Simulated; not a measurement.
Runs of the program on BaO2. The structure is tetragonal, space group I4/mmm (No. 139). The conventional cell has a = 3.802 Å, b = 3.802 Å, c = 6.779 Å, α = 90.00°, β = 90.00°, γ = 90.00°. Ba (site symmetry 4/mmm) is surrounded by 10 O at 2.65 to 2.79 Å. O (site symmetry 4mm) has 1 O at 1.48 Å as nearest neighbours.

```tsv
task	level	spin	cell	k mesh	cutoff (eV)	smearing	points for each segment of the path	gap on the mesh (eV)	pressure (GPa)	largest force (eV/Å)
single point	PBE	off	as given	10 × 10 × 10	420	gaussian 0.015 eV	-	2.26	2.9	0.07
single point	PBE	off	as given	10 × 10 × 10	420	gaussian 0.014 eV	-	2.26	2.9	0.07
relaxation of cell and atoms	RPBE	off	relaxed	10 × 10 × 10	420	fermi-dirac 0.05 eV	-	2.53	0.0	0.01
band structure	r2SCAN	SOC, no magnetisation	as given	7 × 7 × 7	500	fermi-dirac 0.05 eV	14	(b)	1.1	0.13
band structure	PBEsol	SOC, no magnetisation	as given	7 × 7 × 7	420	fermi-dirac 0.05 eV	14	(a)	-1.8	0.26
single point	PBE	off	as given	10 × 10 × 10	420	gaussian 0.013 eV	-	2.26	2.9	0.07
band structure	RPBE	off	as given	10 × 10 × 10	420	fermi-dirac 0.05 eV	14	2.41	6.4	0.25
```

Alike in all rows: potentials or basis built-in PAW.

Task: Estimate the missing entries.

Result: (a) 2.18; (b) 2.76.

Caveats: spin-orbit coupling is left out, which moves the levels of the heavy elements (some runs); the PAW data sets come from PBE, with cores solved anew for the run's functional, which leaves a small shift of forces and pressure (some runs); the k mesh misses the band edges, so the gap on the mesh is wider than the one along the path (some runs); the plane-wave basis is chosen anew once the cell has moved, so the energies of steps on either side of that aren't comparable (some runs).

A k mesh can miss the band edges, and rows without SOC leave out spin-orbit coupling on Ba.

Wall time of the runs with 3 atoms in the input: PBE single point (3 runs), 3 s each; RPBE band structure, 6.4 s; RPBE cell relaxation, 34 s; PBEsol band structure with spin-orbit coupling, 35 s; r2SCAN band structure with spin-orbit coupling, 64 s. They ran on one thread of Intel Xeon at 2.3 GHz. Launch command: `dft run input.yaml --threads 1 --pin off --max-ram 3584MiB --backend cpu --events-out ev --progress --plain --runs-dir out`. Each time covers all that its run computed. The hosts were shared, and the program was a development build.
